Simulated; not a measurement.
# ZrCl4: a ladder of calculations

Cell of run 1: a COD entry whose atoms were relaxed with PBE, the cell held.

```cif
data_ZrCl4
_symmetry_space_group_name_H-M 'Pa-3'
_symmetry_Int_Tables_number 205
_cell_length_a 10.3200
_cell_length_b 10.3200
_cell_length_c 10.3200
_cell_angle_alpha 90.000
_cell_angle_beta 90.000
_cell_angle_gamma 90.000
loop_
_atom_site_label
_atom_site_type_symbol
_atom_site_symmetry_multiplicity
_atom_site_Wyckoff_symbol
_atom_site_fract_x
_atom_site_fract_y
_atom_site_fract_z
Zr Zr 8 c 0.1297 0.1297 0.1297
Cl9 Cl 8 c 0.2595 0.2595 0.2595
Cl17 Cl 24 d 0.9970 0.9987 0.2548
```

One atom of each set is listed.

All runs are DFT with the program (plane waves and PAW, scalar-relativistic unless spin–orbit coupling is named, Γ-centred meshes, Fermi–Dirac smearing where given) in this cell.

Run 1: PBE, atoms relaxed; 420 eV, 3×3×3 k-points, smearing 0.02 eV.
Run 2: r2SCAN, at the relaxed atoms; 500 eV, 3×3×3 k-points, smearing 0.02 eV.
Run 3: PBE, gradients read without the response of the cores, at the relaxed atoms; 420 eV, 3×3×3 k-points, smearing 0.02 eV.

```csv
run,Zr V_zz (η),Cl9 V_zz (η),Cl17 V_zz (η)
1,-1.68 (0.00),4.96 (0.00),5.12 (0.04)
2,-1.67 (0.00),4.85 (0.00),5.04 (0.05)
3,?,?,?
```

V_zz in 10²¹ V/m².

(1) Estimate the row of run 3.

Answers

(1) Zr: -1.65 (0.00); Cl9: 4.79 (0.00); Cl17: 4.95 (0.04). It lies nearest to run 2, from whose tensors on these sites it differs by 0.09 at most (largest principal value of the difference, on Cl17). Taken one at a time, the response of the cores moves the tensors on these sites by up to 0.17 (largest principal value of the change, on Cl17), the functional (r2SCAN with its higher cutoff) by 0.11 (Cl9).

Without spin–orbit coupling (the program notes it for Zr) the gradients can shift by some per cent, and by up to a factor of two, as the program warns.

Timing: 3 timed runs behind this (inputs of 40 atoms) took 43 s to 3.1 min of wall time each, on one thread of Intel Xeon 6975P-C (Granite Rapids). Launch command: `dft run input.yaml --threads 1 --pin off --max-ram 3072MiB --backend cpu --events-out ev --progress --plain --runs-dir out`. The hosts were shared, so the times are rough. The program was a development build.
